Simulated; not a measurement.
Computed with an electronic-structure code, DFT PBE, scalar-relativistic, plane waves, PAW. Cutoff 420 eV, Γ-centred meshes of about 0.25 Å⁻¹ or finer for metals and 0.3 Å⁻¹ for insulators (2π included), Gaussian smearing. No spin polarisation.

This relaxed WC cell comes from a structure search over trial cells.

```cif
data_structure
_symmetry_space_group_name_H-M 'P 1'
_symmetry_Int_Tables_number 1
_cell_length_a 2.9217
_cell_length_b 2.9217
_cell_length_c 2.8472
_cell_angle_alpha 90.000
_cell_angle_beta 90.000
_cell_angle_gamma 120.000
_cell_volume 21.05
loop_
_atom_site_label
_atom_site_type_symbol
_atom_site_fract_x
_atom_site_fract_y
_atom_site_fract_z
_atom_site_occupancy
W1 W 0.00000 0.00000 0.00000 1
C1 C 0.33333 0.66667 0.50000 1
```

Problem. Is it a true minimum?

Solution. As far as tested, yes. The phonons on a 3×3×4 q mesh of the computed 2-atom cell show no imaginary mode. (Phonon run: 18×18×16 k mesh, Gaussian smearing of 0.10 eV.) After random moves of the atoms it relaxes back. The optical modes at Γ run from 567 to 597 cm⁻¹, and the highest mode on the mesh lies at 735 cm⁻¹. The cell is of the tungsten carbide type. W has 6 C at 2.21 Å and 8 W at 2.85–2.92 Å; C is surrounded by 6 W at 2.21 Å. It has the structure into which a cell as deposited in COD relaxes. The phonon run warned that its eigensolver hadn't fully converged.

These runs have no spin–orbit coupling, which can matter for W. Phonons of metals hang on the k mesh and the smearing.

Wall times, where recorded: PBE cell relaxation (3 runs, 2 atoms), 37 to 45 s each on one thread; PBE phonon run, 5.5 min on 3 threads. They ran on Arm Neoverse V2. Launch command of the longest: `dft run input.yaml --threads 3 --pin off --max-ram 7680MiB --backend cpu --events-out ev --progress --plain --runs-dir out`. The times give a sense of scale, and aren't a controlled comparison. The hosts were shared, and the program was a development build.
